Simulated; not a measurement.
**Varying the input for PtS₂**

The reference input for the program (plane-wave DFT with PAW):

```yaml
crystal:
  lattice:
    - [3.5431994758, 0.0, 0.0]
    - [-1.7715997379, 3.0685007567, 0.0]
    - [0.0, 0.0, 5.0388]
  atoms:
    - { symbol: Pt, position: [0.0, 0.0, 0.0] }
    - { symbol: S, position: [0.3333333333, 0.6666666667, 0.25] }
    - { symbol: S, position: [0.6666666667, 0.3333333333, 0.75] }
basis:
  ecutwfc: 420
kpoints:
  mp_grid: { grid: [6, 6, 4] }
hamiltonian:
  xc: pbe
scf:
  occupations: { method: gaussian, width: 0.1 }
output:
  forces: true
  stress: true
  eigenvalues: true
```

Command:

```bash
dft run input.yaml --threads 1 --pin off --max-ram 1331MiB --backend cpu --events-out ev --progress --plain --runs-dir out
```

The run converges in 7 SCF iterations on 24 irreducible k-points: pressure 2.40 GPa, largest force 0.334 eV/Å, gap on the sampled k-points 0.56 eV.

The inputs are trials, many of them unsound on purpose. Their numbers show the effect of the settings and aren't properties of the material. Each trial's input is given as a difference from the reference's; energies are extrapolated to zero smearing where there is one, and pressure is positive in compression.

Question: Trial 1 (volume scaled):

```diff
 crystal:
   lattice:
-    - [3.5431994758, 0.0, 0.0]
-    - [-1.7715997379, 3.0685007567, 0.0]
-    - [0.0, 0.0, 5.0388]
+    - [3.524200722, 0.0, 0.0]
+    - [-1.762100361, 3.0520473533, 0.0]
+    - [0.0, 0.0, 5.0117817864]
 basis:
-  ecutwfc: 420
+  ecutwfc: 340
 kpoints:
-  mp_grid: { grid: [6, 6, 4] }
+  mp_grid: { kspacing: 0.44 }
 scf:
-  occupations: { method: gaussian, width: 0.1 }
+  occupations: { method: fixed }
+  mixing: { preconditioner: kerker_dos }
+  initial_density: { chi_scale: 0, normalization: atom }
+  max_iter: 80
+  convergence: { dr2_threshold: "1e-4 eV" }
```

What happens?

Answer: The run converges in 6 SCF iterations on 12 irreducible k-points: energy 10.5 meV per atom above the reference, pressure 4.77 GPa, largest force 0.142 eV/Å, gap on the sampled k-points 0.79 eV. It warns that the cutoff lies under the recommended one, 420 eV for these potentials; that the SCF threshold is loose for the forces; that not every printed level is settled; that the SCF threshold is loose for the stress.

Question: Trial 2:

```diff
 basis:
-  ecutwfc: 420
+  ecutwfc: 220
 scf:
-  occupations: { method: gaussian, width: 0.1 }
+  occupations: { method: gaussian }
+  lower_state_search: "off"
+  convergence: { dr2_threshold: "1e-10 eV" }
+  max_iter: 61
+magnetization:
+  magnetic_field: [0, 0, 5]
```

How does this run end?

Answer: The program refuses the input:

```text
Error: inconsistent input (magnetization.spin_polarized): false but per-atom `spin:`, `per_species`, `initial_magnetization`, `magnetic_field`, or `spin_locking` is set
```

Next try, with these keys changed back:

```diff
-magnetization:
-  magnetic_field: [0, 0, 5]
```

The run converges in 10 SCF iterations on 24 irreducible k-points: energy 1.84 eV per atom above the reference, pressure 0.83 GPa (unreliable at so low a cutoff), largest force 0.351 eV/Å (unreliable too), gap on the sampled k-points 0.48 eV. It warns that the cutoff lies under the recommended one, 420 eV for these potentials.

Question: Trial 3:

```diff
-basis:
-  ecutwfc: 420
+basis: {}
 hamiltonian:
-  xc: pbe
+  xc: pbesol
 scf:
+  mixing: { beta: 0.13 }
+  max_iter: 68
```

How does this run end?

Answer: The run converges in 7 SCF iterations on 24 irreducible k-points: pressure -2.80 GPa, largest force 0.574 eV/Å, gap on the sampled k-points 0.49 eV.

Question: Trial 4:

```diff
 kpoints:
-  mp_grid: { grid: [6, 6, 4] }
+  mp_grid: { grid: [3, 3, 1] }
 scf:
-  occupations: { method: gaussian, width: 0.1 }
+  occupations: { method: cold, width: 0.083 }
+relax:
+  adjacent_minimum: "off"
+  f_tol: 0.01
+  max_steps: 5
+  cell: { fix: [shape] }
```

How does this run end?

Answer: The relaxation ends after 6 steps and 39 SCF iterations, 15.3 meV per atom in free energy under its start, at 19.18 Å³/atom: energy 74.5 meV per atom below the reference, pressure 0.00 GPa, gap on the sampled k-points 0.89 eV.

Question: Trial 5 (atom left out):

```diff
 crystal:
   atoms:
-    - { symbol: S, position: [0.3333333333, 0.6666666667, 0.25] }
 kpoints:
-  mp_grid: { grid: [6, 6, 4] }
+  mp_grid: { grid: [1, 1, 1] }
 hamiltonian:
-  xc: pbe
+  xc: revpbe
 scf:
-  occupations: { method: gaussian, width: 0.1 }
+  occupations: { method: tetrahedron }
+  max_iter: 84
+magnetization:
+  spin_polarized: true
+  initial_magnetization: 1.0
+  spin_locking: { lock_magnetization: hard }
```

What does the program give?

Answer: The run converges in 10 SCF iterations on 1 irreducible k-point: pressure -13.19 GPa, largest force 0.161 eV/Å, no gap, cell moment 1.00 μB. It warns that the state wasn't tested for a lower one; that the SCF threshold is loose for the stress; that the tetrahedra were set aside for another filling of the bands. Forces of revPBE on these PAW sets can be off by 10 %.

Question: Trial 6:

```diff
 basis:
-  ecutwfc: 420
+  ecutwfc: "10 Ha"
 kpoints:
-  mp_grid: { grid: [6, 6, 4] }
+  mp_grid: { grid: [3, 3, 2] }
+  band_path: { path: [VBM, CBM], npoints: 5 }
```

What happens?

Answer: The run converges in 6 SCF iterations on 6 irreducible k-points: energy 200 meV per atom above the reference, pressure 2.89 GPa, largest force 0.419 eV/Å, gap on the sampled k-points 0.55 eV. It warns that the cutoff lies under the recommended one, 420 eV for these potentials.

Wall-clock times, where recorded: PBEsol single point (3 atoms), 2.5 s; revPBE single point (2 atoms), 3.4 s; PBE single point (4 runs, 3 atoms), 2.8 to 16 s each; PBE cell relaxation (3 atoms), 5.2 s. They ran on one thread (processor not recorded). Each time covers all that its run computed. The program was a development build.
